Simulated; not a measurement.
Input for the program (plane-wave DFT, PAW):

```yaml
crystal:
  lattice:
    - [4.5655890777, 0.0, 0.0]
    - [0.0, 4.5655890777, 0.0]
    - [0.0, 0.0, 10.5641459371]
  atoms:
    - { symbol: Ca, position: [0.0, 0.5, 0.7466303631] }
    - { symbol: Ca, position: [0.5, 0.0, 0.2533696369] }
    - { symbol: Mn, position: [0.0, 0.0, 0.0], spin: 4.0 }
    - { symbol: Mn, position: [0.5, 0.5, 0.0], spin: 4.0 }
    - { symbol: Bi, position: [0.0, 0.0, 0.5] }
    - { symbol: Bi, position: [0.5, 0.5, 0.5] }
    - { symbol: Bi, position: [0.0, 0.5, 0.1582257065] }
    - { symbol: Bi, position: [0.5, 0.0, 0.8417742935] }
basis:
  ecutwfc: 500
kpoints:
  mp_grid: { grid: [8, 8, 4] }
  band_path:
    path:
      - [[0.0, 0.0, 0.0], [0.0, 0.5, 0.0], [0.5, 0.5, 0.0], [0.0, 0.0, 0.0], [0.0, 0.0, 0.5], [0.0, 0.5, 0.5], [0.5, 0.5, 0.5], [0.0, 0.0, 0.5]]
      - [[0.0, 0.5, 0.0], [0.0, 0.5, 0.5]]
      - [[0.5, 0.5, 0.0], [0.5, 0.5, 0.5]]
    npoints: 14
hamiltonian:
  xc: r2scan
scf:
  occupations: { method: gaussian, width: 0.1 }
  n_extra_bands: 20
output:
  forces: true
  stress: true
  eigenvalues: true
  populations: true
  dos: { projected: true, de: 0.02, nscf_kmesh: { grid: [12, 12, 6] } }
  bader: true
  write_density: true
  write_potential: true
  elf: true
  volumetric_format: npy
magnetization:
  spin_polarized: true
```

Launched with
```bash
dft run input.yaml --threads 2 --pin off --max-ram 5120MiB --backend cpu --events-out ev --progress --plain --runs-dir out
```

Method: DFT r2SCAN, scalar-relativistic, plane waves, PAW.

From the run's log, abridged:

```
scf.n_extra_bands = 20 over 55 filled bands (N_el = 110.0): the run solves 75 bands
Pseudopotentials: kind: paw
Pseudopotential: Ca, paw, valence charge 10, recommended cutoff 500 eV (meta_gga)
Pseudopotential: Mn, paw, valence charge 15, recommended cutoff 500 eV (meta_gga)
Pseudopotential: Bi, paw, valence charge 15, recommended cutoff 500 eV (meta_gga)
Functional definition: r2SCAN
Crystal: 8 atoms, lattice volume = 220.205 Å³
Basis set: ecut = 500 eV, 5611 PW (Γ), exchange–correlation on 144×144×320 points (64 copies of the dense FFT grid, shifted against one another)
Bands: 75, of which v1, the nominal top of the filled ones, is band 55 counted from 1 (54 counted from 0)
Symmetry: 16 space group operations
Space group: P4/nmm (ITA 129), of the structure as read, at distance tolerance 6.0e-5 Å
Magnetic group: BNS 129.411 (UNI 1071), of the structure as read, at distance tolerance 6.0e-5 Å
k-points: 45 of 256
Initial density: superposition of atomic densities (chi_scale 0.1, normalization cell, long waves kept (reshape's long-wave potential 0.13 eV rms))
Starting moments: Σ|m| = 8 μB on 2 of 8 sites
Initial wavefunctions: pseudopotential atomic-orbital guess
Functional: x = r2scan, c = r2scan; τ floored in thin density (d = 2e-4 eV/Å³)
SCF iter   1: F=—  HF=-61098.829314 eV  |F-HF|=—  |Δ(HF+E_count)|=         —  Δρ=2.55e-2 (↑1.32e-2 ↓2.55e-2) dr2=5.06e0  dr2_τ=1.98e-2  dr2_m=3.16e-1  M=8.762 μB ∫|m|=8.994 μB  β_m=1.00  ethr=3.10e-3  ⟨swp⟩=10.7  Hψ=34750  notcnv=0  defer=59
Mixer restart at iter 1: flushing history
spin=Collinear: Kerker preconditioning applied to the charge; magnetization (m = ρ↑ − ρ↓) channel mixes plain (no charge-response kernel on spin).
SCF iter   2: F=—  HF=-61098.598804 eV  |F-HF|=—  |Δ(HF+E_count)|=   2.31e-1  Δρ=1.14e-2 (↑9.81e-3 ↓1.14e-2) dr2=2.05e0  dr2_τ=5.83e-3  dr2_m=4.02e-2  M=8.897 μB ∫|m|=9.285 μB  β_m=1.00  ethr=3.10e-3  ⟨swp⟩=2.1  Hψ=9040  notcnv=0  defer=1022  κ⁻¹=1.0e0(r=1)
SCF iter   3: F=—  HF=-61098.675203 eV  |F-HF|=—  |Δ(HF+E_count)|=   7.64e-2  Δρ=7.46e-3 (↑5.57e-3 ↓7.46e-3) dr2=4.87e-1  dr2_τ=5.80e-3  dr2_m=7.37e-3  M=8.887 μB ∫|m|=9.422 μB  β_m=1.00  ethr=1.86e-3  ⟨swp⟩=2.7  Hψ=9422  notcnv=0  defer=1022  κ⁻¹=3.4e-2(r=2)
SCF iter   4: F=—  HF=-61098.996305 eV  |F-HF|=—  |Δ(HF+E_count)|=   3.21e-1  Δρ=3.17e-3 (↑3.17e-3 ↓2.46e-3) dr2=7.34e-2  dr2_τ=8.30e-4  dr2_m=1.03e-3  M=8.816 μB ∫|m|=9.364 μB  β_m=1.00  ethr=4.43e-4  ⟨swp⟩=2.4  Hψ=13117  notcnv=0  defer=1026  κ⁻¹=1.4e-2(r=3)
SCF iter   5: F=—  HF=-61099.024823 eV  |F-HF|=—  |Δ(HF+E_count)|=         —  Δρ=1.66e-3 (↑1.49e-3 ↓1.66e-3) dr2=2.23e-2  dr2_τ=2.37e-4  dr2_m=1.80e-4  M=8.768 μB ∫|m|=9.330 μB  β_m=1.00  ethr=6.67e-5  ⟨swp⟩=2.0  Hψ=12437  notcnv=0  defer=1027  κ⁻¹=1.4e-2(r=3)
SCF iter   6: F=—  HF=-61099.023973 eV  |F-HF|=—  |Δ(HF+E_count)|=   8.50e-4  Δρ=1.13e-3 (↑1.12e-3 ↓1.13e-3) dr2=1.18e-2  dr2_τ=1.45e-4  dr2_m=6.91e-5  M=8.764 μB ∫|m|=9.330 μB  β_m=1.00  ethr=2.02e-5  ⟨swp⟩=1.2  Hψ=6881  notcnv=0  defer=1026  κ⁻¹=4.1e-4(r=4)
SCF iter   7: F=—  HF=-61099.028255 eV  |F-HF|=—  |Δ(HF+E_count)|=   4.28e-3  Δρ=5.53e-4 (↑5.53e-4 ↓4.93e-4) dr2=1.94e-3  dr2_τ=2.70e-5  dr2_m=2.47e-5  M=8.768 μB ∫|m|=9.346 μB  β_m=1.00  ethr=1.07e-5  ⟨swp⟩=2.0  Hψ=12359  notcnv=0  defer=1032  κ⁻¹=3.4e-5(r=5)
SCF iter   8: F=—  HF=-61099.028920 eV  |F-HF|=—  |Δ(HF+E_count)|=   6.66e-4  Δρ=4.47e-4 (↑4.47e-4 ↓3.83e-4) dr2=1.34e-3  dr2_τ=1.70e-5  dr2_m=1.12e-5  M=8.774 μB ∫|m|=9.346 μB  β_m=1.00  ethr=1.76e-6  ⟨swp⟩=1.5  Hψ=7157  notcnv=0  defer=1032  κ⁻¹=2.3e-5(r=6)
SCF iter   9: F=—  HF=-61099.030135 eV  |F-HF|=—  |Δ(HF+E_count)|=   1.21e-3  Δρ=2.44e-4 (↑2.34e-4 ↓2.44e-4) dr2=9.66e-4  dr2_τ=4.80e-6  dr2_m=1.18e-6  M=8.787 μB ∫|m|=9.350 μB  β_m=1.00  ethr=1.21e-6  ⟨swp⟩=2.0  Hψ=8251  notcnv=0  defer=1032  κ⁻¹=1.9e-6(r=7)
SCF iter  10: F=—  HF=-61099.030064 eV  |F-HF|=—  |Δ(HF+E_count)|=   7.10e-5  Δρ=2.11e-4 (↑2.11e-4 ↓1.67e-4) dr2=3.46e-4  dr2_τ=2.75e-6  dr2_m=2.60e-5  M=8.786 μB ∫|m|=9.350 μB  β_m=1.00  ethr=8.78e-7  ⟨swp⟩=1.7  Hψ=7355  notcnv=0  defer=1032  κ⁻¹=1.6e-6(r=8)
SCF iter  11: F=—  HF=-61099.030267 eV  |F-HF|=—  |Δ(HF+E_count)|=   2.03e-4  Δρ=1.13e-4 (↑1.13e-4 ↓4.80e-5) dr2=5.83e-5  dr2_τ=4.11e-7  dr2_m=7.40e-6  M=8.786 μB ∫|m|=9.346 μB  β_m=1.00  ethr=3.15e-7  ⟨swp⟩=2.0  Hψ=11746  notcnv=0  defer=1032  κ⁻¹=2.5e-6(r=8)
SCF iter  12: F=—  HF=-61099.030330 eV  |F-HF|=—  |Δ(HF+E_count)|=   6.30e-5  Δρ=5.02e-5 (↑5.02e-5 ↓3.88e-5) dr2=2.96e-5  dr2_τ=1.40e-7  dr2_m=3.13e-7  M=8.785 μB ∫|m|=9.346 μB  β_m=1.00  ethr=5.30e-8  ⟨swp⟩=2.0  Hψ=11663  notcnv=0  defer=1032  κ⁻¹=8.4e-6(r=8)
SCF iter  13: F=—  HF=-61099.030359 eV  |F-HF|=—  |Δ(HF+E_count)|=   2.91e-5  Δρ=2.41e-5 (↑2.32e-5 ↓2.41e-5) dr2=6.73e-6  dr2_τ=6.40e-8  dr2_m=2.99e-7  M=8.783 μB ∫|m|=9.346 μB  β_m=1.00  ethr=2.69e-8  ⟨swp⟩=2.0  Hψ=11606  notcnv=0  defer=1032  κ⁻¹=3.2e-5(r=8)
SCF iter  14: F=—  HF=-61099.030360 eV  |F-HF|=—  |Δ(HF+E_count)|=   1.15e-6  Δρ=1.38e-5 (↑9.97e-6 ↓1.38e-5) dr2=1.13e-6  dr2_τ=2.08e-8  dr2_m=3.01e-8  M=8.782 μB ∫|m|=9.346 μB  β_m=1.00  ethr=6.12e-9  ⟨swp⟩=2.0  Hψ=11769  notcnv=0  defer=1029  κ⁻¹=7.2e-5(r=8)
SCF iter  15: F=—  HF=-61099.030361 eV  |F-HF|=—  |Δ(HF+E_count)|=   1.02e-6  Δρ=8.80e-6 (↑7.77e-6 ↓8.80e-6) dr2=4.88e-7  dr2_τ=1.19e-8  dr2_m=5.89e-9  M=8.782 μB ∫|m|=9.346 μB  β_m=1.00  ethr=1.02e-9  ⟨swp⟩=2.0  Hψ=8502  notcnv=0  defer=1029  κ⁻¹=1.7e-4(r=8)
SCF iter  16: F=—  HF=-61099.030362 eV  |F-HF|=—  |Δ(HF+E_count)|=   1.32e-6  Δρ=3.78e-6 (↑3.39e-6 ↓3.78e-6) dr2=9.75e-8  dr2_τ=1.27e-9  dr2_m=2.53e-9  M=8.782 μB ∫|m|=9.345 μB  β_m=1.00  ethr=4.44e-10  ⟨swp⟩=2.0  Hψ=11745  notcnv=0  defer=1029  κ⁻¹=1.4e-5(r=8)
SCF iter  17: F=—  HF=-61099.030363 eV  |F-HF|=—  |Δ(HF+E_count)|=   1.61e-7  Δρ=1.52e-6 (↑1.52e-6 ↓1.32e-6) dr2=1.78e-8  dr2_τ=1.12e-10  dr2_m=6.14e-10  M=8.782 μB ∫|m|=9.346 μB  β_m=1.00  ethr=8.86e-11  ⟨swp⟩=2.0  Hψ=11765  notcnv=0  defer=1029  κ⁻¹=7.0e-6(r=8)
SCF iter  18: F=-61099.030363 eV  HF=-61099.030363 eV  |F-HF|=3.15e-8  |Δ(HF+E_count)|=   1.70e-8  Δρ=2.72e-6 (↑1.13e-6 ↓2.72e-6) dr2=4.95e-8  dr2_τ=2.12e-10  dr2_m=2.69e-9  M=8.782 μB ∫|m|=9.346 μB  ethr=1.61e-11  ⟨swp⟩=13.8  Hψ=52873  notcnv=0
SCF 1 converged in 18 iterations: F = -61099.030363 eV  dr2 = 4.95e-8
WARN: an SCF from antiferromagnetic starting moments (0.00, 0.00, -4.16, 4.16, 0.00, 0.00, 0.00, 0.00 Bohr magnetons, atom by atom) was not made, by what the run has read of turns of its moments that order reads lower: the deck asks for what bars it, or types moments that do (magnetization.spin_polarized, in the input reference, names some of the keys), or the run goes by scf.lower_state_search: light, the default, which as a rule tries one only behind a close that has lost an order of both signs, or on which an open d or half-filled 4f shell of a PAW file has lost a moment that was set nearer to Hund's than to what is left; or, under a Hubbard U, one that names an f shell that the input lea ...
this state was not tested for a lower state beside it, because the mixer in use, unlike msr1, does not test its closes by its own steps (another_mixer; see scf.mixing.algorithm and scf.lower_state_search)
SCF converged after 18 iterations
Magnetization: 8.7825 μB (59.3912 up, 50.6088 down)
Absolute magnetization: 9.3610 μB (∫|ρ↑−ρ↓|, with the PAW one-centre terms)
Spin contamination: 0.4379 ħ² per cell (⟨S²⟩ above its minimum at these occupations)
Per-site moments (μB) at R_I (Å): [(0.00755519, 1.39474763), (0.00755519, 1.39474763), (4.21938115, 1.16710007), (4.21938115, 1.16710007), (-0.02552965, 1.33169808), (-0.02552965, 1.33169808), (-0.02668910, 1.16710007), (-0.02668910, 1.16710007)]
Free energy (F): -61099.030363 eV
Harris-Foulkes:  -61099.030363 eV  (|F-HF|=3.15e-8)
Internal energy: -61099.012065 eV  (E = F + TS)
E sigma→0 (E₀):  -61099.021214 eV
Entropy (-TS):   -0.018298 eV (-2.287 meV/atom)
Fermi energy:    10.519682 eV
--- Per-component energies (eV) ---
  E_band       = -1337.470840
  E_kinetic    = 2365.580670
  E_local      = -13341.825368  (includes V_loc(G=0)·N_el)
  E_nonlocal   = 2871.944034
  E_hartree    = 4982.390163
  E_xc         = -1049.310637
  E_vxc        = -1327.071804  (∫ρ·V_xc dr)
  E_paw        = -47119.707385  (= ΣΔE_a)
  E_vpaw       = -1959.435625  (= ΣTr[D̂ρ^β])
  E_aug_tail   = -0.001114  (compensation charges beyond the density's cutoff)
  E_vtau       = 88.538602  (kinetic-family band-sum trace: ∫τ·v_τ [+ j·A + Jᵃ·Aᵃ] dr)
  E_ewald      = -9810.577199
  E_core_change = 2.494772  (= ΣΔE_core)
  E_smearing   = -0.018298  (= −TS)
--- Forces (eV/Å), atoms counted from 1 ---
  atom   1  Ca     0.00000000     0.00000000    -0.30139965
  atom   2  Ca     0.00000000     0.00000000     0.30139965
  atom   3  Mn     0.00000000     0.00000000     0.00000000
  atom   4  Mn     0.00000000     0.00000000     0.00000000
  atom   5  Bi     0.00000000     0.00000000     0.00000000
  atom   6  Bi     0.00000000     0.00000000     0.00000000
  atom   7  Bi     0.00000000     0.00000000     0.39122277
  atom   8  Bi     0.00000000     0.00000000    -0.39122277
--- Stress (GPa, compression-positive) ---
        0.486046       0.000000       0.000000
        0.000000       0.486046       0.000000
        0.000000       0.000000       1.834307
  P = ⅓ Tr σ = 0.9355 GPa (9.355 kbar)
--- Band table (eV; the first three rows and the last of 90) ---
  k-point 0 ↑: bands = ["-75.1404", "-75.1376", "-42.6369", "-42.6369", "-42.6295", "-42.6256", "-42.6163", "-42.6163", "-32.7792", "-32.7792", "-12.9616", "-12.9551", "-12.9443", "-12.9443", "-12.9337", "-12.9337", "-12.9249", "-12.7853", "-12.7341", "-12.7290", "-12.7157", "-12.7157", "-12.7107", "-12.7107", "-12.7088", "-12.7049", "-12.6849", "-12.6772", "-12.6303", "-12.6035", "-12.6035", "-12.5873", "-12.5099", "-12.5099", "-12.4447", "-12.4345", "-2.3040", "-1.5237", "-0.9382", "2.1824", "5.3301", "5.5376", "5.9422", "5.9422", "5.9794", "6.7284", "6.7520", "6.7520", "7.1769", "7.2626", "7.3614", "7.4185", "7.7761", "7.7761", "8.4105", "8.4105", "10.4538", "10.8531", "10.9526", "10.9526 ...
  k-point 1 ↑: bands = ["-75.1404", "-75.1376", "-42.6369", "-42.6369", "-42.6295", "-42.6256", "-42.6163", "-42.6163", "-32.7792", "-32.7792", "-12.9616", "-12.9540", "-12.9442", "-12.9442", "-12.9338", "-12.9338", "-12.9267", "-12.7842", "-12.7341", "-12.7291", "-12.7157", "-12.7157", "-12.7107", "-12.7107", "-12.7088", "-12.7049", "-12.6841", "-12.6786", "-12.6303", "-12.6036", "-12.6036", "-12.5873", "-12.5099", "-12.5099", "-12.4447", "-12.4345", "-2.2849", "-1.5865", "-0.8881", "2.1825", "5.1906", "5.6658", "5.9420", "5.9420", "5.9794", "6.7252", "6.7539", "6.7539", "6.9595", "7.1769", "7.4185", "7.7781", "7.7781", "7.8185", "8.3992", "8.3992", "10.4063", "10.4529", "10.9813", "10.9813 ...
  k-point 2 ↑: bands = ["-75.1404", "-75.1376", "-42.6369", "-42.6369", "-42.6295", "-42.6256", "-42.6163", "-42.6163", "-32.7792", "-32.7792", "-12.9616", "-12.9527", "-12.9440", "-12.9440", "-12.9339", "-12.9339", "-12.9286", "-12.7831", "-12.7340", "-12.7291", "-12.7157", "-12.7157", "-12.7107", "-12.7107", "-12.7088", "-12.7049", "-12.6817", "-12.6815", "-12.6302", "-12.6036", "-12.6036", "-12.5873", "-12.5099", "-12.5099", "-12.4447", "-12.4345", "-2.2635", "-1.6449", "-0.8447", "2.1826", "5.1020", "5.7446", "5.9418", "5.9418", "5.9794", "6.7221", "6.7558", "6.7558", "6.8371", "7.1769", "7.4185", "7.7801", "7.7801", "8.1376", "8.3879", "8.3879", "10.0152", "10.4522", "11.0104", "11.0104 ...
  k-point 44 ↓: bands = ["-69.4007", "-69.4007", "-36.9364", "-36.9364", "-36.9058", "-36.9058", "-36.8732", "-36.8732", "-32.7701", "-32.7701", "-12.9527", "-12.9527", "-12.9461", "-12.9461", "-12.9411", "-12.9411", "-12.7977", "-12.7977", "-12.7102", "-12.7102", "-12.6994", "-12.6994", "-12.6958", "-12.6958", "-12.6933", "-12.6933", "-12.6840", "-12.6840", "-12.6796", "-12.6796", "-12.5990", "-12.5990", "-12.5099", "-12.5099", "-12.4475", "-12.4475", "-0.7771", "-0.7771", "-0.0843", "-0.0843", "5.7936", "5.7936", "5.9244", "5.9244", "7.5257", "7.5257", "8.2156", "8.2156", "8.9938", "8.9938", "9.9680", "9.9680", "11.1187", "11.1187", "11.7481", "11.7481", "12.0371", "12.0371", "13.1915", "1 ...
--- Löwdin populations: 8 sites ---
  site symbol q [e]    m [muB]
     0     Ca      8.4357    -0.0246
     1     Ca      8.4357    -0.0246
     2     Mn     14.1928     4.4093
     3     Mn     14.1928     4.4093
     4     Bi     15.5391    -0.0610
     5     Bi     15.5391    -0.0610
     6     Bi     16.2110     0.0217
     7     Bi     16.2110     0.0217
  spilling = 0.011297 (of n_electrons = 110.000000)
--- Bader charges: 8 sites ---
  site symbol charge [e]  shift [e]    m [muB]
     0     Ca      1.3805     0.0000     0.0085
     1     Ca      1.3805     0.0000     0.0085
     2     Mn      0.4617     0.0004     4.3940
     3     Mn      0.4617     0.0004     4.3940
     4     Bi     -0.5828     0.0000    -0.0383
     5     Bi     -0.5828     0.0000    -0.0383
     6     Bi     -1.2594     0.0004     0.0269
     7     Bi     -1.2594     0.0004     0.0269
  estimated error of the sums over rays = 4.9e-4 e
```

The run converged.

The run took 6.5 min on 2 threads of Arm Neoverse V2, on a shared host, peak memory 2.6 GiB.

The state reached may not be the lowest one. Spin-orbit coupling is left out, which matters for the bands of heavy elements. The program reads another magnetic order as possibly lower. Only parallel moments were tried here.